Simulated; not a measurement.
**NiI2 (R-3m): total moment held at 0.75 μB**

Theory: DFT, PBE, all-electron LAPW, scalar-relativistic.

Command: `dft run input.yaml --threads 2 --pin off --max-ram 6144MiB --backend cpu --events-out ev --progress --plain --runs-dir out`

```yaml
crystal:
  lattice:
    - [1.946, 1.1235236238, 6.5446666667]
    - [-1.946, 1.1235236238, 6.5446666667]
    - [0.0, -2.2470472477, 6.5446666667]
  atoms:
    - { symbol: Ni, position: [0.0, 0.0, 0.0], spin: 0.516 }
    - { symbol: I, position: [0.25, 0.25, 0.25], spin: 0.117 }
    - { symbol: I, position: [0.75, 0.75, 0.75], spin: 0.117 }
magnetization:
  spin_polarized: true
  initial_magnetization: 0.75
  spin_locking: { lock_magnetization: hard }
kpoints:
  mp_grid: { grid: [10, 10, 10] }
scf:
  occupations: { method: fermi_dirac, width: 0.1 }
  lower_state_search: "off"
hamiltonian:
  xc: pbe
  pseudopotentials: { kind: all_electron, lapw: { basis_error: 0.001 } }
output:
  forces: true
  stress: true
  eigenvalues: false
```

Output:

```
settings of this run that can trade accuracy for cost: output.eigenvalues: false. Do not mix this run's numbers with those of runs without the same settings; the input reference describes each key
LAPW: plane waves up to 7.984 Å⁻¹, error target 1.0e-3 eV per atom; small_component_spin mean_spin; Ni in spheres of 1.379 Å, 18 of its electrons in bands, Dirac shells []; I in spheres of 1.400 Å, 25 of its electrons in bands, Dirac shells [] (how accurate: hamiltonian.pseudopotentials.lapw.basis_error, Limitations)
Engine: dft
Pseudopotentials: kind: all_electron
Pseudopotential: Ni, LAPW, valence charge 18, lapw/all_electron/scalar/gaussian/Ni, Koelling and Harmon's equation, gaussian nucleus
Pseudopotential: I, LAPW, valence charge 25, lapw/all_electron/scalar/gaussian/I, Koelling and Harmon's equation, gaussian nucleus
Functional definition: PBE
  parameter kappa = 0.804
  parameter beta = 0.06672455060314922
  exchange = pbe_x(kappa = kappa, mu = beta*pi^2/3)
  correlation = pbe_c(beta = beta)
Crystal: 3 atoms, lattice volume = 85.855 Å³
Basis set: ecut = 242.87040941434012 eV, 713 PW (Γ), FFT grids on a1−a3, a2−a3, a3, exchange–correlation at level 2
Bands: 42, of which v1, the nominal top of the filled ones, is band 34 counted from 1 (33 counted from 0)
Symmetry: 12 space group operations
Space group: R-3m (ITA 166), of the structure as read, at distance tolerance 4.4e-5 Å
Magnetic group: BNS 166.97 (UNI 1327), of the structure as read, at distance tolerance 4.4e-5 Å
k-points: 116 of 1000
Non-local potential: Ni, projectors of the file, none
Non-local potential: I, projectors of the file, none
Initial density: superposition of atomic densities (chi_scale 0.1, normalization cell, long waves kept (reshape's long-wave potential 0.17 eV rms))
Starting moments: Σ|m| = 0.75 μB on 3 of 3 sites
Initial wavefunctions: plane waves of lowest kinetic energy (no species holds an atomic orbital)
Functional: x = pbe(κ = 0.804, μ = 0.2195149727645171), c = pbe(β = 0.06672455060314922)
iter 1 solved again at ethr=8.63e-3 eV; its pass at ethr=1.00e-1 eV (dr2=5.87e0 eV) is discarded
SCF iter   1: F=—  HF=-428668.761000 eV  |F-HF|=—  |Δ(HF+E_count)|=         —  Δρ=2.84e-2 (↑1.60e-2 ↓2.84e-2)  dr2=5.87e0  dr2_m=3.15e-2  M=0.750 μB ∫|m|=0.751 μB  β_m=0.30  ethr=8.63e-3  ⟨swp⟩=2.0  Hψ=62367  notcnv=0
preconditioner: auto → Kerker (q_TF=auto, 2.624 Å⁻¹)  [metal: Δε(μ)=0.006 eV  Ē_g=10.939 eV  σ=0.100 eV  W_gap=0.01  n_scr=28 (ndim 8)  ℏωp=19.6 eV  f_vac=0.100  D(μ)=3.46/eV (n_scr^D=28)]
spin=Collinear: Kerker preconditioning applied to the charge; magnetization (m = ρ↑ − ρ↓) channel mixes plain (no charge-response kernel on spin).
SCF iter   2: F=—  HF=-428669.520937 eV  |F-HF|=—  |Δ(HF+E_count)|=   7.60e-1  Δρ=2.25e-2 (↑1.42e-2 ↓2.25e-2)  dr2=2.48e0  dr2_m=1.42e-2  M=0.750 μB ∫|m|=0.768 μB  β_m=0.18  ethr=8.63e-3  ⟨swp⟩=3.0  Hψ=29968  notcnv=0
iter 3 solved again at ethr=1.74e-4 eV; its pass at ethr=3.65e-3 eV (dr2=1.18e-1 eV) is discarded
SCF iter   3: F=—  HF=-428666.828238 eV  |F-HF|=—  |Δ(HF+E_count)|=    2.69e0  Δρ=4.67e-3 (↑3.67e-3 ↓4.67e-3)  dr2=1.18e-1  dr2_m=1.85e-3  M=0.750 μB ∫|m|=0.760 μB  β_m=0.47  ethr=1.74e-4  ⟨swp⟩=2.0  Hψ=48661  notcnv=0
SCF iter   4: F=—  HF=-428666.725217 eV  |F-HF|=—  |Δ(HF+E_count)|=         —  Δρ=3.56e-3 (↑3.56e-3 ↓3.38e-3)  dr2=2.21e-1  dr2_m=1.26e-4  M=0.750 μB ∫|m|=0.771 μB  β_m=0.55  ethr=1.74e-4  ⟨swp⟩=2.0  Hψ=28301  notcnv=0
the basis was enlarged: its passes take 708.9 KiB over the memory plan, 2 of 2 planned eigensolver slots
SCF iter   5: F=—  HF=-428666.709592 eV  |F-HF|=—  |Δ(HF+E_count)|=   1.56e-2  Δρ=1.62e-3 (↑1.57e-3 ↓1.62e-3)  dr2=3.65e-2  dr2_m=4.00e-4  M=0.750 μB ∫|m|=0.782 μB  β_m=0.78  ethr=1.74e-4  ⟨swp⟩=2.0  Hψ=28388  notcnv=0
SCF iter   6: F=—  HF=-428666.704027 eV  |F-HF|=—  |Δ(HF+E_count)|=   5.57e-3  Δρ=9.53e-4 (↑9.53e-4 ↓6.44e-4)  dr2=1.41e-2  dr2_m=6.51e-5  M=0.750 μB ∫|m|=0.787 μB  β_m=0.72  ethr=5.37e-5  ⟨swp⟩=2.0  Hψ=28821  notcnv=0
SCF iter   7: F=—  HF=-428666.702811 eV  |F-HF|=—  |Δ(HF+E_count)|=   1.22e-3  Δρ=5.45e-4 (↑5.45e-4 ↓4.17e-4)  dr2=3.65e-3  dr2_m=1.30e-5  M=0.750 μB ∫|m|=0.789 μB  β_m=0.86  ethr=2.07e-5  ⟨swp⟩=2.0  Hψ=28301  notcnv=0
SCF iter   8: F=—  HF=-428666.702827 eV  |F-HF|=—  |Δ(HF+E_count)|=   1.60e-5  Δρ=3.89e-4 (↑2.56e-4 ↓3.89e-4)  dr2=8.71e-4  dr2_m=4.48e-6  M=0.750 μB ∫|m|=0.790 μB  β_m=0.90  ethr=5.37e-6  ⟨swp⟩=2.0  Hψ=28295  notcnv=0
SCF iter   9: F=—  HF=-428666.702817 eV  |F-HF|=—  |Δ(HF+E_count)|=   9.84e-6  Δρ=2.71e-4 (↑1.37e-4 ↓2.71e-4)  dr2=3.26e-4  dr2_m=4.71e-6  M=0.750 μB ∫|m|=0.790 μB  β_m=0.94  ethr=1.28e-6  ⟨swp⟩=2.0  Hψ=28281  notcnv=0
SCF iter  10: F=—  HF=-428666.702819 eV  |F-HF|=—  |Δ(HF+E_count)|=   2.36e-6  Δρ=9.05e-5 (↑3.92e-5 ↓9.05e-5)  dr2=3.26e-5  dr2_m=7.12e-7  M=0.750 μB ∫|m|=0.790 μB  β_m=0.97  ethr=4.80e-7  ⟨swp⟩=2.9  Hψ=28559  notcnv=0
SCF iter  11: F=—  HF=-428666.702827 eV  |F-HF|=—  |Δ(HF+E_count)|=   7.75e-6  Δρ=3.88e-5 (↑2.39e-5 ↓3.88e-5)  dr2=1.75e-5  dr2_m=6.10e-8  M=0.750 μB ∫|m|=0.790 μB  β_m=0.82  ethr=4.80e-8  ⟨swp⟩=3.0  Hψ=29155  notcnv=0
SCF iter  12: F=—  HF=-428666.702825 eV  |F-HF|=—  |Δ(HF+E_count)|=   2.04e-6  Δρ=2.74e-5 (↑1.67e-5 ↓2.74e-5)  dr2=6.14e-6  dr2_m=2.82e-8  M=0.750 μB ∫|m|=0.790 μB  β_m=0.66  ethr=2.57e-8  ⟨swp⟩=2.0  Hψ=28281  notcnv=0
iter 13 did not close the SCF: its close was put off for a magnetic moment that had not settled (scf_convergence_deferred on its scf_iter line)
SCF iter  13: F=-428666.702823 eV  HF=-428666.702823 eV  |F-HF|=3.82e-8  |Δ(HF+E_count)|=   2.14e-6  Δρ=3.76e-6 (↑3.54e-6 ↓3.76e-6)  dr2=5.96e-8  dr2_m=3.18e-10  M=0.750 μB ∫|m|=0.790 μB  β_m=0.83  ethr=9.03e-9  ⟨swp⟩=2.0  Hψ=28281  notcnv=0
SCF iter  14: F=-428666.702823 eV  HF=-428666.702823 eV  |F-HF|=2.50e-9  |Δ(HF+E_count)|=   6.06e-8  Δρ=9.63e-7 (↑8.39e-7 ↓9.63e-7)  dr2=5.16e-9  dr2_m=1.35e-11  M=0.750 μB ∫|m|=0.790 μB  ethr=8.76e-11  ⟨swp⟩=3.0  Hψ=30275  notcnv=0
SCF 1 converged in 14 iterations: F = -428666.702823 eV  dr2 = 5.16e-9
SCF converged after 14 iterations
Stability checked in part: among states of this total moment the steps that led to this state did not find it unstable. No probe was made; neither looks for a lower state of another moment (fixed_total_moment; see scf.lower_state_search)
Magnetization: 0.7500 μB (34.3750 up, 33.6250 down)
Absolute magnetization: 0.7903 μB (∫|ρ↑−ρ↓|)
Spin contamination: 0.0238 ħ² per cell (⟨S²⟩ above its minimum at these occupations)
Per-site moments (μB) at R_I (Å): [(0.6052013969274768, 1.3793620319043232), (0.054233708492692045, 1.4002534926183838), (0.054233708492692045, 1.4002534926183838)]
Free energy (F): -428666.702823 eV
Harris-Foulkes:  -428666.702823 eV  (|F-HF|=2.50e-9)
Internal energy: -428666.560111 eV  (E = F + TS)
E sigma→0 (E₀):  -428666.631467 eV
Entropy (-TS):   -0.142712 eV (-47.571 meV/atom)
Fermi energy:    10.150524 (↑ 9.990685, ↓ 10.310364) eV
--- Per-component energies (eV) ---
  E_band       = -3069.647860
  E_kinetic    = 451929.428420
  E_xc         = -11610.856579
  E_electrostatic = -868985.131952  (all electrons and nuclei)
  E_smearing   = -0.142712  (= −TS)
  E_closure    = 0.000000  (closes the sum)
  E_atoms      = -428656.512948  (free atoms, spherical and without spin; not in F)
  Σ components = -428666.702823   (vs F -428666.702823, Δ=0.00e0)
  Basis errors (estimates in eV, not in F): energy 4.7e-4 per atom: plane waves 4.3e-4 (2.3e-4 summed), levels above the bands 1.8e-36, relativity 3.8e-8, radial functions 4.3e-5, core shells 1.6e-9; eigenvalues (radial functions only) 1.4e-6; not estimated: angular momenta, meshes, grids; target (lapw.basis_error) 1.0e-3; muffin-tin radii Ni 1.379 Å, I 1.400 Å
--- Forces (eV/Å), atoms counted from 1 ---
  atom   1  Ni     0.00000000    -0.00000000     0.00000000
  atom   2  I      0.00000000    -0.00000000     0.81335437
  atom   3  I      0.00000000     0.00000000    -0.81335437
  max |Σ_I F_I| component: 2.22e-16 eV/Å
--- Stress (GPa, compression-positive) ---
       -1.045706       0.000000       0.000000
       -0.000000      -1.045706       0.000000
        0.000000       0.000000      -3.467772
  P = ⅓ Tr σ = -1.8531 GPa (-18.531 kbar)
settings of this run that can trade accuracy for cost: output.eigenvalues: false. Do not mix this run's numbers with those of runs without the same settings; the input reference describes each key
```

Site moments (μB): Ni1 0.61, I2 0.05, I3 0.05. Cell moment 0.75 μB.

The magnetic group in the log treats spin as a scalar label, without spin–orbit coupling.

The runs typed with the search for lower states off end where their start leads. Spin–orbit coupling is left out although heavy atoms are present. None of this fixes the real material's magnetic order: only patterns that fit the cell were computed, at zero temperature, with a functional that can overstate moments.

It took 2.7 min on 2 threads of Arm Neoverse N1, on a shared host, peak memory 1.2 GiB.
